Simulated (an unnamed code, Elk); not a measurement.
LaZn: computed DOS

```yaml
crystal:
  lattice:
    - [3.75000, 0.00000, 0.00000]
    - [0.00000, 3.75000, 0.00000]
    - [0.00000, 0.00000, 3.75000]
  atoms:
    - { symbol: La, position: [0.50000, 0.50000, 0.50000] }
    - { symbol: Zn, position: [0.00000, 0.00000, 0.00000] }
```

The cell is COD entry 9008827, as deposited and not checked against the literature; nothing was relaxed.

No spin–orbit coupling, which matters for the heavy atoms here.

Computed with Elk 11.2.3 with local patches, DFT, PBE, all-electron APW+lo, Dirac cores, scalar-relativistic bands.

Numerical set-up: a Γ-centred 8×8×8 k mesh, Fermi–Dirac smearing of 0.0272 eV, R·Kmax = 8 on the mean sphere radius, lmax = 10, no spin polarisation; local orbitals for empty d or f shells were added to the species files; the unnamed code's LAPW agrees with Elk's plain run of this crystal in finding no gap (where the two part, Elk's levels and gaps are left out).

Q: Which of the resolved shells contributes most within 0.3 eV of the Fermi level?

A: La d, with 29 % of all states there; Zn p follows with 9 %.

Q: Where is the centre of the filled Zn d states between -15 eV and the top of the filled states?

A: -6.81 eV from the Fermi level.

Q: Tabulate the density of states.

A: States per eV and cell, averaged over 0.4 eV, from -7.1 to 5.9 eV, with energies (bin centres) from the Fermi level; empty bins are left out. The partial columns, the largest 5 alone, are parts inside the muffin-tin spheres by angular momentum, or the part between the spheres (interstitial), summed over atoms of an element.
```json
{"E (eV)": "-7.0", "total": "16.29", "La f": "0.01", "Zn d": "15.71", "interstitial": "0.50", "La d": "0.03", "Zn p": "0.00"}
{"E (eV)": "-6.6", "total": "9.65", "La f": "0.00", "Zn d": "9.32", "interstitial": "0.28", "La d": "0.02", "Zn p": "0.00"}
{"E (eV)": "-5.8", "total": "0.06", "La f": "0.00", "Zn d": "0.00", "interstitial": "0.04", "La d": "0.00", "Zn p": "0.00"}
{"E (eV)": "-5.4", "total": "0.16", "La f": "0.00", "Zn d": "0.00", "interstitial": "0.09", "La d": "0.00", "Zn p": "0.00"}
{"E (eV)": "-5.0", "total": "0.27", "La f": "0.00", "Zn d": "0.00", "interstitial": "0.14", "La d": "0.00", "Zn p": "0.00"}
{"E (eV)": "-4.7", "total": "0.41", "La f": "0.00", "Zn d": "0.00", "interstitial": "0.22", "La d": "0.01", "Zn p": "0.01"}
{"E (eV)": "-4.3", "total": "1.03", "La f": "0.00", "Zn d": "0.02", "interstitial": "0.51", "La d": "0.06", "Zn p": "0.01"}
{"E (eV)": "-3.9", "total": "2.11", "La f": "0.01", "Zn d": "0.04", "interstitial": "1.00", "La d": "0.17", "Zn p": "0.02"}
{"E (eV)": "-3.5", "total": "0.95", "La f": "0.01", "Zn d": "0.01", "interstitial": "0.45", "La d": "0.09", "Zn p": "0.01"}
{"E (eV)": "-3.1", "total": "0.16", "La f": "0.00", "Zn d": "0.00", "interstitial": "0.08", "La d": "0.02", "Zn p": "0.01"}
{"E (eV)": "-2.7", "total": "0.03", "La f": "0.00", "Zn d": "0.00", "interstitial": "0.02", "La d": "0.01", "Zn p": "0.00"}
{"E (eV)": "-2.3", "total": "0.05", "La f": "0.00", "Zn d": "0.00", "interstitial": "0.03", "La d": "0.01", "Zn p": "0.01"}
{"E (eV)": "-2.0", "total": "0.30", "La f": "0.00", "Zn d": "0.00", "interstitial": "0.18", "La d": "0.05", "Zn p": "0.04"}
{"E (eV)": "-1.6", "total": "0.82", "La f": "0.01", "Zn d": "0.01", "interstitial": "0.48", "La d": "0.15", "Zn p": "0.11"}
{"E (eV)": "-1.2", "total": "1.75", "La f": "0.04", "Zn d": "0.02", "interstitial": "1.01", "La d": "0.32", "Zn p": "0.24"}
{"E (eV)": "-0.8", "total": "2.10", "La f": "0.07", "Zn d": "0.03", "interstitial": "1.18", "La d": "0.40", "Zn p": "0.28"}
{"E (eV)": "-0.4", "total": "1.69", "La f": "0.07", "Zn d": "0.04", "interstitial": "0.89", "La d": "0.42", "Zn p": "0.18"}
{"E (eV)": "0.0", "total": "2.19", "La f": "0.13", "Zn d": "0.05", "interstitial": "1.10", "La d": "0.65", "Zn p": "0.19"}
{"E (eV)": "0.4", "total": "1.61", "La f": "0.15", "Zn d": "0.03", "interstitial": "0.78", "La d": "0.42", "Zn p": "0.15"}
{"E (eV)": "0.7", "total": "1.73", "La f": "0.38", "Zn d": "0.02", "interstitial": "0.69", "La d": "0.47", "Zn p": "0.10"}
{"E (eV)": "1.1", "total": "3.70", "La f": "1.10", "Zn d": "0.03", "interstitial": "1.30", "La d": "0.93", "Zn p": "0.21"}
{"E (eV)": "1.5", "total": "7.75", "La f": "5.45", "Zn d": "0.03", "interstitial": "1.29", "La d": "0.66", "Zn p": "0.24"}
{"E (eV)": "1.9", "total": "15.15", "La f": "13.30", "Zn d": "0.04", "interstitial": "1.20", "La d": "0.40", "Zn p": "0.12"}
{"E (eV)": "2.3", "total": "10.92", "La f": "9.55", "Zn d": "0.03", "interstitial": "0.71", "La d": "0.49", "Zn p": "0.09"}
{"E (eV)": "2.7", "total": "4.23", "La f": "2.50", "Zn d": "0.04", "interstitial": "0.70", "La d": "0.79", "Zn p": "0.12"}
{"E (eV)": "3.1", "total": "2.40", "La f": "0.83", "Zn d": "0.05", "interstitial": "0.61", "La d": "0.73", "Zn p": "0.09"}
{"E (eV)": "3.4", "total": "2.47", "La f": "0.45", "Zn d": "0.06", "interstitial": "0.75", "La d": "1.03", "Zn p": "0.08"}
{"E (eV)": "3.8", "total": "1.74", "La f": "0.23", "Zn d": "0.04", "interstitial": "0.54", "La d": "0.81", "Zn p": "0.05"}
{"E (eV)": "4.2", "total": "1.14", "La f": "0.09", "Zn d": "0.03", "interstitial": "0.36", "La d": "0.59", "Zn p": "0.02"}
{"E (eV)": "4.6", "total": "0.92", "La f": "0.07", "Zn d": "0.02", "interstitial": "0.30", "La d": "0.39", "Zn p": "0.03"}
{"E (eV)": "5.0", "total": "0.97", "La f": "0.09", "Zn d": "0.02", "interstitial": "0.33", "La d": "0.30", "Zn p": "0.08"}
{"E (eV)": "5.4", "total": "1.31", "La f": "0.13", "Zn d": "0.02", "interstitial": "0.41", "La d": "0.45", "Zn p": "0.13"}
{"E (eV)": "5.8", "total": "1.76", "La f": "0.13", "Zn d": "0.02", "interstitial": "0.51", "La d": "0.74", "Zn p": "0.15"}
```

Wall times with 2 atoms in the input: unnamed code, 27 s on one thread of Intel Xeon Platinum 8259CL (Skylake/Cascade Lake). The hosts were shared, and the unnamed code was a development build.
